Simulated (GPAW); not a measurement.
Something may be wrong with this GPAW 26.7.0 calculation of MnNi3.

File run.py:

```python
from ase.dft.bandgap import bandgap
from ase.io import read, write
from ase.units import GPa
from gpaw import GPAW, PW, setup_paths

setup_paths.insert(0, '.')

atoms = read('MnNi3.xyz')

calc = GPAW(mode=PW(600),
            xc='PBEsol',
            kpts=(7, 7),
            occupations={'name': 'fermi-dirac', 'width': 0.05},
            nbands=54,
            convergence={'density': 1e-05, 'energy': 1e-05},
            maxiter=50,
            txt='gpaw.txt')
atoms.calc = calc
energy = atoms.get_potential_energy()
forces = atoms.get_forces()
stress = atoms.get_stress()
calc.write('gs.gpw')
write('result.traj', atoms)
print(f'Energy: {energy:.6f} eV')
print('Forces (eV/A):')
print(forces.round(4))
print('Stress (GPa):', (stress / GPa).round(3))
print('Fermi level:', round(calc.get_fermi_level(), 4), 'eV')
print(f'Gap: {bandgap(calc)[0]:.4f} eV, direct: {bandgap(calc, direct=True)[0]:.4f} eV')
```

File MnNi3.xyz:

```xyz
4
Lattice="3.5930000000 0.0000000000 0.0000000000 0.0000000000 3.5930000000 0.0000000000 0.0000000000 0.0000000000 3.5930000000" Properties=species:S:1:pos:R:3 pbc="T T T"
Ni     1.7965000000      1.7965000000      0.0000000000
Ni     1.7965000000      0.0000000000      1.7965000000
Ni     0.0000000000      1.7965000000      1.7965000000
Mn     0.0000000000      0.0000000000      0.0000000000
```

Potentials or basis: PAW data sets generated in the run's folder for this functional, pw.

Launch:

```console
$ gpaw-setup -f PBEsol Mn Ni
$ OMP_NUM_THREADS=1 python run.py
```

gpaw.txt:

```text
__  _  _
 | _ |_)|_||  |
 |__||  | ||/\| - 26.7.0

Input parameters:
  mode=PW(ecut=600.0),
  convergence={'density': 1e-05, 'energy': 1e-05},
  kpts=MonkhorstPack(size=array([7, 7])),
  maxiter=50,
  nbands=54,
  occupations=Occupations(name='fermi-dirac', width=0.05),
  xc=XC(name='PBEsol')
```

On the terminal:

```text
ValueError: axes don't match array
```

Q: What happened, and what is wrong with the input?

A: The program refused the input. The input holds a flaw that was put in on purpose: k mesh with two numbers (kpts = [7, 7]).
